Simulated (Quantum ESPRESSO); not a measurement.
# NdH2 (Fm-3m) in Quantum ESPRESSO: reference runs

Reference runs on NdH2: the cell as given and a disturbed copy.

Everything below comes from runs of Quantum ESPRESSO 7.5. Logs are shortened: lines on timing, memory, paths and dates and some standing lists are left out, and cuts for length are marked.

### Step 1. The crystal as given

Symmetry: Fm-3m, No. 225, cubic system. Conventional cell: a = 5.470 Å, b = 5.470 Å, c = 5.470 Å, α = 90.00°, β = 90.00°, γ = 90.00°. Nd (site symmetry m-3m) has 8 H at 2.37 Å as nearest neighbours. Around H (site symmetry -43m) lie 4 Nd at 2.37 Å.

### Step 2. Single point, PBE, collinear spin, ferromagnetic start

Input file pw.in:

```
&CONTROL
  calculation = 'scf'
  prefix = 'pwscf'
  outdir = './tmp'
  pseudo_dir = './pseudo'
  tprnfor = .true.
  tstress = .true.
  disk_io = 'low'
/
&SYSTEM
  ibrav = 0
  nat = 3
  ntyp = 2
  ecutwfc = 60
  ecutrho = 480
  nbnd = 17
  occupations = 'smearing'
  smearing = 'fd'
  degauss = 0.00367493
  nspin = 2
  starting_magnetization(1) = 0.2143
  starting_magnetization(2) = 0
/
&ELECTRONS
  conv_thr = 6d-10
  electron_maxstep = 120
  mixing_beta = 0.3
/
ATOMIC_SPECIES
Nd   144.2420 Nd.paw.z_14.atompaw.wentzcovitch.v1.2.upf
H      1.0080 H.pbe-rrkjus_psl.1.0.0.UPF
CELL_PARAMETERS angstrom
   0.0000000000    2.7350000000    2.7350000000
   2.7350000000    0.0000000000    2.7350000000
   2.7350000000    2.7350000000    0.0000000000
ATOMIC_POSITIONS crystal
Nd     0.0000000000    0.0000000000    0.0000000000
H      0.7500000000    0.7500000000    0.7500000000
H      0.2500000000    0.2500000000    0.2500000000
K_POINTS automatic
8 8 8 0 0 0
```

Input file pp_density.in:

```
&INPUTPP
  prefix = 'pwscf'
  outdir = './tmp'
  filplot = 'density.dat'
  plot_num = 0
/
&PLOT
  nfile = 1
  filepp(1) = 'density.dat'
  iflag = 3
  output_format = 6
  fileout = 'density.cube'
/
```

Input file pp_potential.in:

```
&INPUTPP
  prefix = 'pwscf'
  outdir = './tmp'
  filplot = 'potential.dat'
  plot_num = 11
/
&PLOT
  nfile = 1
  filepp(1) = 'potential.dat'
  iflag = 3
  output_format = 6
  fileout = 'potential.cube'
/
```

Input file pp_spin.in:

```
&INPUTPP
  prefix = 'pwscf'
  outdir = './tmp'
  filplot = 'spin.dat'
  plot_num = 6
/
&PLOT
  nfile = 1
  filepp(1) = 'spin.dat'
  iflag = 3
  output_format = 6
  fileout = 'spin.cube'
/
```

Potentials or basis: SSSP 1.3 efficiency PBE.

On the command line:

```sh
> OMP_NUM_THREADS=1 pw.x -in pw.in > pw.out
> OMP_NUM_THREADS=1 pp.x -in pp_density.in > pp_density.out
> OMP_NUM_THREADS=1 pp.x -in pp_potential.in > pp_potential.out
> OMP_NUM_THREADS=1 pp.x -in pp_spin.in > pp_spin.out
```

pw.out:

```text
This program is part of the open-source Quantum ESPRESSO suite
     for quantum simulation of materials; please cite
         "P. Giannozzi et al., J. Phys.:Condens. Matter 21 395502 (2009);
         "P. Giannozzi et al., J. Phys.:Condens. Matter 29 465901 (2017);
         "P. Giannozzi et al., J. Chem. Phys. 152 154105 (2020);
     in publications or presentations arising from this work. More details at

     file Nd.paw.z_14.atompaw.wentzcovitch.v1.2.upf: wavefunction(s)  6S 0P 5D 0D 0F renormalized
     Message from routine setup:
     using ibrav=0 with symmetry is DISCOURAGED, use correct ibrav instead

     G-vector sticks info
     --------------------
     sticks:   dense  smooth     PW     G-vecs:    dense   smooth      PW
     Sum        1777     877    265                49061    17261    2891

     Using Slab Decomposition

     bravais-lattice index     =            0
     lattice parameter (alat)  =       7.3092  a.u.
     unit-cell volume          =     276.1205 (a.u.)^3
     number of atoms/cell      =            3
     number of atomic types    =            2
     number of electrons       =        16.00
     number of Kohn-Sham states=           17
     kinetic-energy cutoff     =      60.0000  Ry
     charge density cutoff     =     480.0000  Ry
     scf convergence threshold =      6.0E-10
     mixing beta               =       0.3000
     number of iterations used =            8  plain     mixing
     Exchange-correlation= PBE
                           (   1   4   3   4   0   0   0)

     celldm(1)=   7.309223  celldm(2)=   0.000000  celldm(3)=   0.000000
     celldm(4)=   0.000000  celldm(5)=   0.000000  celldm(6)=   0.000000

     crystal axes: (cart. coord. in units of alat)
               a(1) = (   0.000000   0.707107   0.707107 )
               a(2) = (   0.707107   0.000000   0.707107 )
               a(3) = (   0.707107   0.707107   0.000000 )

     reciprocal axes: (cart. coord. in units 2 pi/alat)
               b(1) = ( -0.707107  0.707107  0.707107 )
               b(2) = (  0.707107 -0.707107  0.707107 )
               b(3) = (  0.707107  0.707107 -0.707107 )

     PseudoPot. # 1 for Nd read from file:
     Nd.paw.z_14.atompaw.wentzcovitch.v1.2.upf
     Pseudo is Projector augmented-wave + core cor, Zval = 14.0
     Generated using ATOMPAW code
     Shape of augmentation charge: BESSEL
     Using radial grid of 1105 points,  8 beta functions with:
                l(1) =   0
                l(2) =   0
                l(3) =   1
                l(4) =   1
                l(5) =   2
                l(6) =   2
                l(7) =   3
                l(8) =   3
     Q(r) pseudized with 0 coefficients

     PseudoPot. # 2 for H  read from file:
     H.pbe-rrkjus_psl.1.0.0.UPF
     Pseudo is Ultrasoft, Zval =  1.0
     Generated using "atomic" code by A. Dal Corso  v.5.1
     Using radial grid of  929 points,  2 beta functions with:
                l(1) =   0
                l(2) =   0
     Q(r) pseudized with 0 coefficients

     atomic species   valence    mass     pseudopotential
     Nd               14.00   144.24200     Nd( 1.00)
     H                 1.00     1.00800     H ( 1.00)

     Starting magnetic structure
     atomic species   magnetization
     Nd              0.214
     H               0.000

     48 Sym. Ops., with inversion, found

   Cartesian axes

     site n.     atom                  positions (alat units)
         1        Nd     tau(   1) = (   0.0000000   0.0000000   0.0000000  )
         2        H      tau(   2) = (   1.0606602   1.0606602   1.0606602  )
         3        H      tau(   3) = (   0.3535534   0.3535534   0.3535534  )

     number of k points=    29  Fermi-Dirac smearing, width (Ry)=  0.0037
                       cart. coord. in units 2pi/alat
        k(    1) = (   0.0000000   0.0000000   0.0000000), wk =   0.0019531
        k(    2) = (   0.0883883   0.0883883  -0.0883883), wk =   0.0156250
        k(    3) = (   0.1767767   0.1767767  -0.1767767), wk =   0.0156250
        k(    4) = (   0.2651650   0.2651650  -0.2651650), wk =   0.0156250
        k(    5) = (  -0.3535534  -0.3535534   0.3535534), wk =   0.0078125
        k(    6) = (   0.1767767   0.0000000   0.0000000), wk =   0.0117188
[... 21 lines left out ...]
        k(   28) = (  -0.7071068   0.1767767  -0.0000000), wk =   0.0234375
        k(   29) = (  -0.7071068   0.3535534   0.0000000), wk =   0.0117188

     Dense  grid:    49061 G-vectors     FFT dimensions: (  54,  54,  54)

     Smooth grid:    17261 G-vectors     FFT dimensions: (  40,  40,  40)

     Generating pointlists ...
     new r_m :   0.2526 (alat units)  1.8463 (a.u.) for type    1
     new r_m :   0.2526 (alat units)  1.8463 (a.u.) for type    2

     Initial potential from superposition of free atoms

     starting charge      15.9938, renormalised to      16.0000
     Starting wfcs are   34 randomized atomic wfcs

     Self-consistent Calculation

     iteration #  1     ecut=    60.00 Ry     beta= 0.30
     Davidson diagonalization with overlap
     ethr =  1.00E-02,  avg # of iterations =  1.9

     total energy              =    -539.78385248 Ry
     estimated scf accuracy    <       0.28472067 Ry

     total magnetization       =     3.85 Bohr mag/cell
     absolute magnetization    =     3.90 Bohr mag/cell

     iteration #  2     ecut=    60.00 Ry     beta= 0.30
     Davidson diagonalization with overlap
     ethr =  1.78E-03,  avg # of iterations =  1.6

     total energy              =    -539.77854965 Ry
     estimated scf accuracy    <       0.20844117 Ry

     total magnetization       =     3.12 Bohr mag/cell
     absolute magnetization    =     3.17 Bohr mag/cell
[... 131 lines left out ...]
     iteration # 16     ecut=    60.00 Ry     beta= 0.30
     Davidson diagonalization with overlap
     ethr =  6.44E-11,  avg # of iterations =  4.1

     total energy              =    -539.86277695 Ry
     estimated scf accuracy    <          1.0E-09 Ry

     total magnetization       =     3.77 Bohr mag/cell
     absolute magnetization    =     3.84 Bohr mag/cell

     iteration # 17     ecut=    60.00 Ry     beta= 0.30
     Davidson diagonalization with overlap
     ethr =  6.40E-12,  avg # of iterations =  3.2

     Magnetic moment per site  (integrated on atomic sphere of radius R)
     atom   1 (R=0.253)  charge=  9.6553  magn=  3.1531
     atom   2 (R=0.253)  charge=  1.4251  magn=  0.0088
     atom   3 (R=0.253)  charge=  1.4251  magn=  0.0088

     End of self-consistent calculation

 ------ SPIN UP ------------

          k = 0.0000 0.0000 0.0000 (  2109 PWs)   bands (ev):

   -27.4302  -8.2815  -8.2815  -8.2815   3.0537   7.8418   9.5906   9.5906
     9.5906  10.1187  10.1187  10.1187  11.1511  11.1511  11.1511  12.0577
    13.5786

          k = 0.0884 0.0884-0.0884 (  2139 PWs)   bands (ev):

   -27.4194  -8.4126  -8.2959  -8.2959   3.3931   7.3808   9.5358   9.5358
     9.5917  10.0862  10.1332  10.1332  10.9368  11.3612  11.3612  13.1384
    13.4178

          k = 0.1768 0.1768-0.1768 (  2160 PWs)   bands (ev):

   -27.3931  -8.7113  -8.3303  -8.3303   4.1527   6.7678   9.4482   9.4482
     9.5943  10.0117  10.1799  10.1799  10.8236  11.5462  11.5462  13.5379
    13.5379
[... 91 lines left out ...]
          k =-0.0884-0.6187 0.6187 (  2169 PWs)   bands (ev):

   -27.3346  -9.0249  -8.5876  -8.5192   5.4028   6.7521   8.4987   9.3853
     9.3886   9.4061  10.2921  10.2937  10.5138  10.7046  14.0581  15.0945
    15.3059

          k = 0.0000-0.5303 0.5303 (  2171 PWs)   bands (ev):

   -27.3330  -8.9386  -8.7376  -8.4884   5.6051   6.6734   8.8188   9.3588
     9.3858   9.4129  10.3155  10.3254  10.4191  10.7087  13.3889  14.6702
    15.1630

          k =-0.7071 0.0000 0.0000 (  2200 PWs)   bands (ev):

   -27.3310  -9.0820  -8.5427  -8.5427   5.2205   7.1611   8.0806   9.3901
     9.3912   9.3912  10.2923  10.2923  10.5295  10.7009  15.2063  15.4337
    15.4337

          k = 0.3536 0.1768 0.0000 (  2168 PWs)   bands (ev):

   -27.3734  -8.7868  -8.4767  -8.3770   4.9039   6.2230   9.4127   9.4343
     9.5056   9.7723  10.2253  10.2271  10.7594  11.0782  12.5277  12.5925
    14.7009

          k =-0.2652-0.4419 0.6187 (  2169 PWs)   bands (ev):

   -27.3521  -8.9285  -8.5732  -8.4186   5.3717   6.3084   9.3592   9.3952
     9.4778   9.5892  10.2825  10.2883  10.6671  10.7440  12.2448  13.7472
    15.5869

          k =-0.1768-0.3536 0.5303 (  2174 PWs)   bands (ev):
[... 11 lines left out ...]
          k =-0.0884-0.4419 0.6187 (  2179 PWs)   bands (ev):

   -27.3345  -8.9234  -8.7164  -8.5093   5.7630   6.4396   9.0101   9.3476
     9.3865   9.4129  10.3220  10.3295  10.4298  10.7081  12.7632  14.7100
    15.9686

          k = 0.0000-0.3536 0.5303 (  2186 PWs)   bands (ev):

   -27.3381  -8.8684  -8.7655  -8.4722   5.8994   6.1918   9.3105   9.3151
     9.3895   9.4276  10.3249  10.3385  10.4409  10.7157  12.5354  14.1963
    15.5606

          k =-0.7071 0.1768-0.0000 (  2170 PWs)   bands (ev):

   -27.3309  -9.0080  -8.6271  -8.5486   5.4907   6.8621   8.4663   9.3758
     9.3878   9.3905  10.3079  10.3083  10.4640  10.7004  13.6592  15.4405
    15.7299

          k =-0.7071 0.3536 0.0000 (  2180 PWs)   bands (ev):

   -27.3308  -8.8227  -8.8227  -8.5545   6.1614   6.1614   9.0577   9.2813
     9.3880   9.3880  10.3600  10.3643  10.3643  10.6998  12.3898  15.4472
    16.3555

 ------ SPIN DOWN ----------

          k = 0.0000 0.0000 0.0000 (  2109 PWs)   bands (ev):

   -25.8974  -7.0616  -7.0616  -7.0616   3.4751   7.9866  11.7527  11.7527
    11.7527  11.7958  11.7958  11.7958  12.8130  12.8130  12.8130  13.1083
    14.4350

          k = 0.0884 0.0884-0.0884 (  2139 PWs)   bands (ev):

   -25.8852  -7.2083  -7.0773  -7.0773   3.8144   7.5243  11.6958  11.7500
    11.7500  11.9147  11.9147  11.9454  12.8145  12.8451  12.8451  13.8651
    14.3046

          k = 0.1768 0.1768-0.1768 (  2160 PWs)   bands (ev):

   -25.8556  -7.5397  -7.1149  -7.1149   4.5380   6.9429  11.6038  11.7664
    11.7664  12.0196  12.0829  12.0829  12.7704  12.7704  12.8183  14.4691
    14.4691
[... 91 lines left out ...]
          k =-0.0884-0.6187 0.6187 (  2169 PWs)   bands (ev):

   -25.7897  -7.8936  -7.3957  -7.3191   5.5711   7.0551   9.4914  11.9549
    11.9608  11.9701  12.1677  12.4089  12.4275  12.5057  14.9954  15.9389
    16.1216

          k = 0.0000-0.5303 0.5303 (  2171 PWs)   bands (ev):

   -25.7879  -7.7967  -7.5638  -7.2860   5.8005   6.9100   9.8905  11.9493
    11.9592  11.9951  12.0929  12.3343  12.4082  12.4623  14.4269  15.4652
    16.1639

          k =-0.7071 0.0000 0.0000 (  2200 PWs)   bands (ev):

   -25.7857  -7.9578  -7.3444  -7.3444   5.3801   7.4273   9.0878  11.9555
    11.9693  11.9693  12.1943  12.4453  12.4453  12.5105  16.1078  16.1929
    16.1929

          k = 0.3536 0.1768 0.0000 (  2168 PWs)   bands (ev):

   -25.8335  -7.6252  -7.2763  -7.1659   5.2899   6.3846  11.0556  11.8476
    11.8775  11.9722  12.2030  12.2767  12.5421  12.6098  13.5697  13.6294
    15.5772

          k =-0.2652-0.4419 0.6187 (  2169 PWs)   bands (ev):

   -25.8094  -7.7797  -7.3854  -7.2109   5.6417   6.5385  10.7486  11.9096
    11.9446  11.9771  12.0858  12.3169  12.4090  12.5168  13.3979  14.6530
    16.4038

          k =-0.1768-0.3536 0.5303 (  2174 PWs)   bands (ev):
[... 11 lines left out ...]
          k =-0.0884-0.4419 0.6187 (  2179 PWs)   bands (ev):

   -25.7896  -7.7773  -7.5439  -7.3086   5.9648   6.6809  10.1027  11.9434
    11.9590  11.9971  12.0695  12.2001  12.4352  12.4749  13.9412  15.5447
    16.7885

          k = 0.0000-0.3536 0.5303 (  2186 PWs)   bands (ev):

   -25.7937  -7.7125  -7.6011  -7.2689   6.1452   6.3975  10.4318  11.9335
    11.9642  11.9957  12.0112  12.2154  12.4227  12.4637  13.7459  15.0310
    16.4514

          k =-0.7071 0.1768-0.0000 (  2170 PWs)   bands (ev):

   -25.7856  -7.8746  -7.4416  -7.3506   5.6670   7.1117   9.5050  11.9548
    11.9681  11.9858  12.1329  12.3136  12.4494  12.4919  14.7233  16.2008
    16.5049

          k =-0.7071 0.3536 0.0000 (  2180 PWs)   bands (ev):

   -25.7855  -7.6651  -7.6651  -7.3567   6.3748   6.3748  10.1497  11.8857
    11.9541  12.0090  12.0388  12.0388  12.4651  12.4651  13.7665  16.2087
    17.1687

     the Fermi energy is     9.9543 ev

!    total energy              =    -539.86277695 Ry
     estimated scf accuracy    <          1.4E-11 Ry
     smearing contrib. (-TS)   =      -0.00092347 Ry
     internal energy E=F+TS    =    -539.86185348 Ry

     The total energy is F=E-TS. E is the sum of the following terms:
     one-electron contribution =     -27.48727918 Ry
     hartree contribution      =      25.42949515 Ry
     xc contribution           =     -15.67255736 Ry
     ewald contribution        =     -92.37775666 Ry
     one-center paw contrib.   =    -429.75375543 Ry

     total magnetization       =     3.77 Bohr mag/cell
     absolute magnetization    =     3.84 Bohr mag/cell

     convergence has been achieved in  17 iterations

     Forces acting on atoms (cartesian axes, Ry/au):

     atom    1 type  1   force =     0.00000000    0.00000000   -0.00000000
     atom    2 type  2   force =     0.00000000   -0.00000000   -0.00000000
     atom    3 type  2   force =    -0.00000000    0.00000000    0.00000000

     Total force =     0.000000     Total SCF correction =     0.000000

     Computing stress (Cartesian axis) and pressure

          total   stress  (Ry/bohr**3)                   (kbar)     P=       13.09
   0.00008896   0.00000000   0.00000000           13.09        0.00        0.00
   0.00000000   0.00008896   0.00000000            0.00       13.09        0.00
   0.00000000   0.00000000   0.00008896            0.00        0.00       13.09

=------------------------------------------------------------------------------=
   JOB DONE.
=------------------------------------------------------------------------------=
```

It took 2.4 min on 1 thread of Arm Neoverse V1, shared host; peak memory 0.54 GiB.

Results:

```
Free energy                                           : -7345.2073 eV
Pressure                                              : 1.3 GPa
Band gap on the k mesh                                : none (metal or under the smearing width)
Net moment                                            : 3.77 μB per cell
Absolute moment                                       : 3.84 μB per cell
Site moments                                          : Nd +3.15; H +0.01 μB
Valence electrons inside the program's atomic spheres : Nd 9.66; H 1.43
```

Levels at points of the mesh, in eV from the Fermi level:
Spin up:
```
             k point  band 7  band 8  band 9  band 10  band 11  band 12  band 13  band 14
  (0.00, 0.00, 0.00)   -0.36   -0.36   -0.36     0.16     0.16     0.16     1.20     1.20
 (0.00, 0.00, -0.50)   -0.58   -0.58   -0.36     0.02     0.35     0.35     0.82     1.18
(0.00, -0.50, -0.50)   -1.87   -0.56   -0.56    -0.56     0.34     0.34     0.58     0.75
```
Spin down:
```csv
k point,band 4,band 5,band 6,band 7,band 8,band 9
"(0.00, 0.00, 0.00)",-17.02,-6.48,-1.97,1.80,1.80,1.80
"(0.00, 0.00, -0.50)",-17.12,-5.11,-2.48,1.63,1.94,1.94
"(0.00, -0.50, -0.50)",-17.30,-4.57,-2.53,-0.87,2.00,2.02
```

Caveat: the magnetic or orbital state may not be the lowest; spin-orbit coupling is left out, which moves the levels of the heavy elements; without U or exact exchange the f levels are misplaced, which can close gaps and shift moments and volumes. The state reached can hang on the start; a lower one may exist.

### Step 3. Single point, PBE, collinear spin, ferromagnetic start (atoms moved at random, drawn with an rms of 0.05 Å)

Edit pw.in of step 2 so:

```diff
@@ -7,3 +7,3 @@
   tstress = .true.
-  disk_io = 'low'
+  disk_io = 'nowf'
 /
@@ -36,5 +36,5 @@
 ATOMIC_POSITIONS crystal
-Nd     0.0000000000    0.0000000000    0.0000000000
-H      0.7500000000    0.7500000000    0.7500000000
-H      0.2500000000    0.2500000000    0.2500000000
+Nd     0.0010110000    0.0003240000   -0.0021020000
+H      0.7335890000    0.7511790000    0.7648290000
+H      0.2481340000    0.2729820000    0.2428240000
 K_POINTS automatic
```

Potentials or basis: SSSP 1.3 efficiency PBE.

On the command line:

```sh
> OMP_NUM_THREADS=1 pw.x -in pw.in > pw.out
```

It took 21 min on 1 thread of Arm Neoverse V1, shared host; peak memory 0.8 GiB.

Results (log left out):

```
Free energy                                           : -7345.1911 eV
Pressure                                              : 1.4 GPa
Largest force                                         : 0.278 eV/Å
Band gap on the k mesh                                : none (metal or under the smearing width)
Net moment                                            : 3.77 μB per cell
Absolute moment                                       : 3.84 μB per cell
Site moments                                          : Nd +3.12; H +0.00 μB
Valence electrons inside the program's atomic spheres : Nd 9.38; H 1.36
```

Forces on the atoms (eV/Å):
```
Nd   0.259 -0.096  0.030
H   -0.125  0.009  0.170
H   -0.134  0.087 -0.200
```

Stress tensor (GPa, compression positive):
```
 1.39 -1.31  0.27
-1.31  1.44 -0.02
 0.27 -0.02  1.38
```

Levels at points of the mesh, in eV from the Fermi level:
Spin up:
| k point | band 6 | band 7 | band 8 | band 9 | band 10 | band 11 | band 12 | band 13 | band 14 | band 15 |
| --- | --- | --- | --- | --- | --- | --- | --- | --- | --- | --- |
| (0.00, 0.00, 0.00) | -2.12 | -0.37 | -0.36 | -0.36 | 0.16 | 0.16 | 0.17 | 1.16 | 1.18 | 1.21 |
| (0.00, 0.00, -0.50) | -2.72 | -0.58 | -0.58 | -0.35 | 0.02 | 0.35 | 0.35 | 0.84 | 1.16 | 1.18 |
| (0.00, -0.50, -0.50) | -2.82 | -1.85 | -0.56 | -0.56 | -0.56 | 0.34 | 0.34 | 0.58 | 0.75 | 5.25 |
| (0.50, 0.50, 0.50) | -2.74 | -0.58 | -0.58 | -0.35 | 0.02 | 0.35 | 0.36 | 0.83 | 1.16 | 1.19 |
| (-0.50, 0.00, 0.00) | -2.79 | -0.58 | -0.58 | -0.36 | 0.02 | 0.35 | 0.36 | 0.81 | 1.18 | 1.20 |
| (0.00, -0.50, 0.00) | -2.80 | -0.58 | -0.58 | -0.36 | 0.02 | 0.35 | 0.36 | 0.81 | 1.18 | 1.20 |
| (-0.50, 0.00, -0.50) | -2.79 | -1.87 | -0.56 | -0.56 | -0.56 | 0.34 | 0.34 | 0.58 | 0.75 | 5.25 |
| (-0.50, -0.50, 0.00) | -2.78 | -1.87 | -0.57 | -0.56 | -0.56 | 0.34 | 0.34 | 0.57 | 0.75 | 5.25 |
Spin down:
```tsv
k point	band 3	band 4	band 5	band 6	band 7	band 8	band 9	band 10
(0.00, 0.00, 0.00)	-17.02	-17.01	-6.48	-1.97	1.80	1.80	1.80	1.82
(0.00, 0.00, -0.50)	-17.12	-17.12	-5.18	-2.44	1.62	1.90	1.94	2.01
(0.00, -0.50, -0.50)	-17.30	-17.30	-4.57	-2.54	-0.85	2.00	2.01	2.02
(0.50, 0.50, 0.50)	-17.12	-17.12	-5.15	-2.46	1.62	1.90	1.95	2.01
(-0.50, 0.00, 0.00)	-17.12	-17.12	-5.06	-2.51	1.63	1.93	1.97	2.01
(0.00, -0.50, 0.00)	-17.12	-17.12	-5.03	-2.52	1.63	1.94	1.97	2.01
(-0.50, 0.00, -0.50)	-17.30	-17.30	-4.56	-2.52	-0.87	2.00	2.01	2.02
(-0.50, -0.50, 0.00)	-17.30	-17.30	-4.58	-2.52	-0.86	2.00	2.01	2.02
```

Caveat: the magnetic or orbital state may not be the lowest; spin-orbit coupling is left out, which moves the levels of the heavy elements; without U or exact exchange the f levels are misplaced, which can close gaps and shift moments and volumes.
